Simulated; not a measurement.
MnS:

```
Mn S
1.0
     0.00000    2.47346    2.47346
     2.47346    0.00000    2.47346
     2.47346    2.47346    0.00000
Mn S
1 1
Direct
  0.00000 0.00000 0.00000
  0.75000 0.75000 0.75000
```

The cell is a database's computed one.

Base run:

```yaml
Program: an electronic-structure code
Functional: PBEsol
Potentials_or_basis: all-electron LAPW, non-relativistic
Cutoff: 344 eV
Density_cutoff: 1376 eV
Basis_error_allowed: 0.001 eV/atom
k_mesh: 9 × 9 × 9
Occupations: fermi-dirac, width 0.05 eV
Spin: collinear spin, ferromagnetic start
Starting_moments: "[4.0, 0.0] μB"
```

Its results: pressure -2.0 GPa; net moment 0.20 μB per cell; site moments Mn +0.19; S -0.00 μB.

**Question.** After a change of settings the same cell gave: pressure 48.7 GPa; net moment 4.47 μB per cell; site moments Mn +4.01; S +0.06 μB. Which change was it?
A. potentials or basis from all-electron LAPW, non-relativistic to all-electron LAPW, scalar-relativistic
B. potentials or basis from all-electron LAPW, non-relativistic to all-electron LAPW, scalar-relativistic; hubbard terms from none to Mn d U = 4 eV
C. potentials or basis from all-electron LAPW, non-relativistic to all-electron PAW datasets made for the crystal
D. potentials or basis from all-electron LAPW, non-relativistic to all-electron LAPW, inner shells corrected to Dirac's equation

**Answer.** B.

Caveats: the moment fell far below its start of 4 μB, so a state of higher moment may lie lower in energy (some runs); the magnetic state may not be the lowest (some runs); U is the effective U less J, on atomic orbitals that reach past the spheres (some runs); the pressure on the cell as given is tens of GPa (some runs); a cell with one magnetic atom can't hold antiferromagnetic order, which such compounds often take (some runs).

Not every run made on this cell is shown here.

Timing: 9 timed runs behind this (inputs of 2 atoms) needed 7.8 to 79 s of wall time each (median 56 s), on 2 threads of various AMD EPYC, Arm Neoverse and Intel Xeon processors. Among them: PBEsol single point, 7.8 s; LDA band structure, 28 s; PBEsol band structure (4 runs), 56 to 65 s each. Launch command: `dft run input.yaml --threads 2 --pin off --max-ram 6144MiB --backend cpu --events-out ev --progress --plain --runs-dir out`. Each time covers all that its run computed. The hosts were shared with other jobs. The program was a development build.
